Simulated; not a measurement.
# CaF2 with Li replacing Ca: a ladder of calculations

Cell of run 1: a supercell of CaF2 (fluorite type, Fm-3m) built from a computed structure from the Materials Project (it need not be an observed phase), with all atoms left at the host's positions.

```cif
data_LiCa7F16
_symmetry_space_group_name_H-M 'Fm-3m'
_symmetry_Int_Tables_number 225
_cell_length_a 11.0321
_cell_length_b 11.0321
_cell_length_c 11.0321
_cell_angle_alpha 90.000
_cell_angle_beta 90.000
_cell_angle_gamma 90.000
loop_
_atom_site_label
_atom_site_type_symbol
_atom_site_symmetry_multiplicity
_atom_site_Wyckoff_symbol
_atom_site_fract_x
_atom_site_fract_y
_atom_site_fract_z
Li Li 4 a 0.0000 0.0000 0.0000
Ca2 Ca 24 d 0.2500 0.2500 0.0000
Ca8 Ca 4 b 0.5000 0.5000 0.5000
F9 F 32 f 0.3750 0.3750 0.3750
F12 F 32 f 0.8750 0.6250 0.6250
```

One atom of each set is listed; the run and its k-mesh use a cell of 24 atoms with edges of 7.80, 7.80, 7.80 Å.

Relaxed positions (PBE, cell held):

Li (0.0000, 0.0000, 0.0000)
Ca2 (0.2500, 0.2500, 0.0000)
Ca8 (0.5000, 0.5000, 0.5000)
F9 (0.3767, 0.3767, 0.3767)
F12 (0.8718, 0.6282, 0.6282)

All runs are DFT with the program (plane waves and PAW, scalar-relativistic unless spin–orbit coupling is named, Γ-centred meshes, Fermi–Dirac smearing where given) in this cell, at cell charge -1.

Run 1: PBE, atoms at the host's positions; 420 eV, 3×3×3 k-points, smearing 0.01 eV.
Run 2: PBE, atoms relaxed; 420 eV, 3×3×3 k-points, smearing 0.01 eV.
Run 3: r2SCAN, at the relaxed atoms; 500 eV, 3×3×3 k-points, smearing 0.01 eV.

| run | Ca2 V_zz (η) | F9 V_zz (η) | F12 V_zz (η) |
| --- | --- | --- | --- |
| 1 | -0.73 (0.83) | 0.19 (0.00) | -0.62 (0.00) |

The results of the other runs, out of order. V_zz in 10²¹ V/m²; 3 of the 5 sets of like atoms are followed.

```
result  Ca2 V_zz (η)    F9 V_zz (η)  F12 V_zz (η)
     A   0.79 (0.59)   -0.12 (0.00)  -0.43 (0.00)
     B   0.77 (0.57)  -0.088 (0.00)  -0.57 (0.00)
```

(1) Which result belongs to which run?

Answers

(1) A is run 3, B is run 2. Taken one at a time, the positions of the atoms (as given or relaxed) move the tensors on these sites by up to 0.28 (largest principal value of the change, on F9), the functional (r2SCAN with its higher cutoff) by 0.14 (F12). On some sites the largest principal value moves to another axis from run to run, and the sign of V_zz can flip with it. The defect's own atom has next to no gradient in any run.

The defect repeats with the cell of 24 atoms, so it feels its images: sites between two images don't show the values beside a lone defect, and zeros or small values of η there can come from the images' arrangement. A uniform background compensates the cell's charge. The relaxation keeps the site symmetry m-3m of the start, so the impurity can't leave its site; a start off the site could end lower. In run 1 the atoms aren't at the calculated equilibrium (largest force 0.31 eV/Å).

Timing: 3 timed runs behind this (inputs of 24 atoms) needed 18 to 32 s of wall time each, on one thread of Arm Neoverse V2. Launch command: `dft run input.yaml --threads 1 --pin off --max-ram 2560MiB --backend cpu --events-out ev --progress --plain --runs-dir out`. The machines were shared with other jobs. The program was a development build.
